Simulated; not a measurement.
Bulk crystal (LiPt) after relaxation:

```xyz
2
Lattice="2.7196 0.0000 0.0000 -1.3598 2.3552 0.0000 0.0000 0.0000 4.2064" Properties=species:S:1:pos:R:3 pbc="T T T"
Li    0.0000    0.0000    2.1032
Pt    1.3598    0.7851    0.0000
```

Miller indices refer to the conventional cell of P-6m2 (No. 187), a = 2.720 Å, b = 2.720 Å, c = 4.206 Å, α = 90.00°, β = 90.00°, γ = 120.00°.

The (001) slab of 6 planes, 10.5 Å thick with 15 Å of vacuum as cut; outer planes Pt (top) and Li (bottom).

These are results of DFT PBEsol, scalar-relativistic, plane waves, PAW, not measurements. Cutoff 420 eV; k points 15×15×1 on the computed 6-atom cell (Γ-centred); Gaussian smearing, width 0.10 eV; no spin polarisation. A dipole correction removes the field between periodic images along c.

The slab's inner planes relax by over 3 % too, so it holds no bulk-like region.

Results for the relaxed slab:

| Quantity | Value |
| --- | --- |
| Surface energy (mean of both faces) | 1.52 J/m² |
| Work function | 5.78 eV (top), 3.81 eV (bottom) |
| Dipole of the slab along +c, per cell | -0.0699 e·Å |

Relaxation lowers the energy by 0.058 J/m² a face; the largest move is 0.062 Å.

| plane (bottom to top) | atoms | spacing to next, bulk (Å) | relaxed (Å) | change (%) |
| --- | --- | --- | --- | --- |
| 1 | Li | 2.103 | 2.000 | -4.9 |
| 2 | Pt | 2.103 | 2.136 | +1.5 |
| 3 | Li | 2.103 | 2.083 | -0.9 |
| 4 | Pt | 2.103 | 2.195 | +4.4 |
| 5 | Li | 2.103 | 1.998 | -5.0 |
| 6 | Pt |  |  |  |

With no bulk-like middle, the error of these values can't be bounded.

Spin-orbit coupling is left out, which matters for the bands of heavy elements.

γ = (E_slab − N·E_bulk)/2A = 1.219 eV / (2 × 6.41 Å²) = 95.2 meV/Å² = 1.52 J/m², with N = 6 atoms. The top two spacings change in opposite senses (-5.0 and +4.4 %). The faces differ by 1.97 eV because the slab carries a dipole: a dipole layer of p per area A shifts the vacuum level by e·p/(ε0·A) = 180.95 V·Å × 0.0699 e·Å / 6.41 Å² = 1.97 eV.

The two terminations are electronically very different: the Pt face has a work function of 5.78 eV, the Li face only 3.81 eV. Lithium is strongly electropositive and gives up valence charge to platinum. An outer Li plane therefore leaves positive charge outermost and lowers the barrier to electron escape, much as an alkali layer does on a transition metal, while an outer Pt plane does the reverse. The bulk has mirror planes normal to c and so no polarity along that axis; the slab's dipole comes from its unlike ends.

Both outer spacings contract by nearly the same amount, and the changes alternate in sign through the slab, drawing the planes into Li–Pt pairs. This suggests stronger bonding where neighbours have been lost, probably helped by electrostatic attraction between unlike planes. Relaxation recovers only a small part of the surface energy, so the cost is mainly that of cutting Li–Pt bonds. Because cleavage creates both faces together, the mean surface energy doesn't show which termination is the more stable.

Wall-clock times, where recorded: PBEsol single point (2 runs, 2 to 6 atoms), 2 to 11 s each; PBEsol cell relaxation (2 atoms), 18 s; PBEsol relaxation (6 atoms), 35 s. They ran on 2 threads of Arm Neoverse V2. Launch command: `dft run input.yaml --threads 2 --pin off --max-ram 5632MiB --backend cpu --events-out ev --progress --plain --runs-dir out`. The times give a sense of scale, and aren't a controlled comparison. The hosts were shared, and the program was a development build.
